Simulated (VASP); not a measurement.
The system is FeSi11C12 (a cell with a defect).

```xyz
24
Lattice="0.0000 6.5370 6.5370 4.3580 0.0000 4.3580 4.3580 4.3580 0.0000" Properties=species:S:1:pos:R:3 pbc="T T T"
Fe    8.7144    4.3660    4.3673
Si    2.1790    2.1778    0.0045
Si    2.1769    0.0035    2.1769
Si    4.3505    2.1775    2.1790
Si    0.0186    2.1724    2.1720
Si    2.1872    4.3522    2.1793
Si    2.1859    2.1788    4.3523
Si    4.3651    4.3545    4.3549
Si    4.3565    8.7289    4.3766
Si    2.1770    6.5260    4.3681
Si    2.1753    4.3597    6.5324
Si    4.3537    6.5363    6.5427
C     1.1246    1.1171    1.1136
C     3.2363    3.2371    1.1144
C     3.2355    1.1144    3.2386
C     5.4485    3.2657    3.2667
C     1.0759    3.2824    3.2827
C     3.2809    5.4498    3.2646
C     3.2800    3.2635    5.4499
C     5.4477    5.4505    5.4516
C     1.1276    5.4113    5.4187
C     3.2680    7.6234    5.4498
C     3.2665    5.4431    7.6282
C     5.4525    7.6203    7.6286
```

Base run:

* Program: VASP 6.6.1
* Functional: PBEsol
* Potentials or basis: VASP PAW PBE potentials, release 64 (Fe, Si, C)
* Cutoff: 450 eV
* k mesh: 3 × 4 × 4
* Occupations: gaussian, width 0.03 eV
* Spin: collinear spin, ferromagnetic start
* Starting moments: [1.0, 0.0, 0.0, 0.0, 0.0, 0.0, 0.0, 0.0, 0.0, 0.0, 0.0, 0.0, 0.0, 0.0, 0.0, 0.0, 0.0, 0.0, 0.0, 0.0, 0.0, 0.0, 0.0, 0.0] μB
* Fixed moment: 1 μB
* Hubbard terms: Fe d U = 4 eV

Its results: net moment 1.00 μB per cell; site moments Fe +1.31; Si +0.01, +0.00; C -0.09, +0.00, -0.01, -0.00, -0.07 μB; largest force 0.123 eV/Å.

The run is repeated on the same cell with these changes: k mesh from 3 × 4 × 4 to 2 × 3 × 3; fixed moment from 1 μB to none. What comes out?

Net moment 4.88 μB per cell; site moments Fe +3.69; Si +0.02, +0.01, +0.00; C +0.09, +0.08, +0.00, +0.04, +0.01, +0.06 μB; largest force 0.902 eV/Å.

Caveats: some runs use coarse meshes; the PAW data sets were made with another functional, which shifts forces and pressure a little; the U is typed as a test and isn't derived for this compound; the total moment is fixed, so each spin has its own Fermi level (some runs).

Run times: of two timed runs behind this (PBEsol+U single point; inputs of 24 atoms), the shorter took 16 min of wall time and the longer 59 min, on one MPI rank of Intel Xeon Platinum 8259CL (Skylake/Cascade Lake). Launch command: `mpirun -np 1 vasp_std > vasp.out`. The hosts were shared with other jobs.
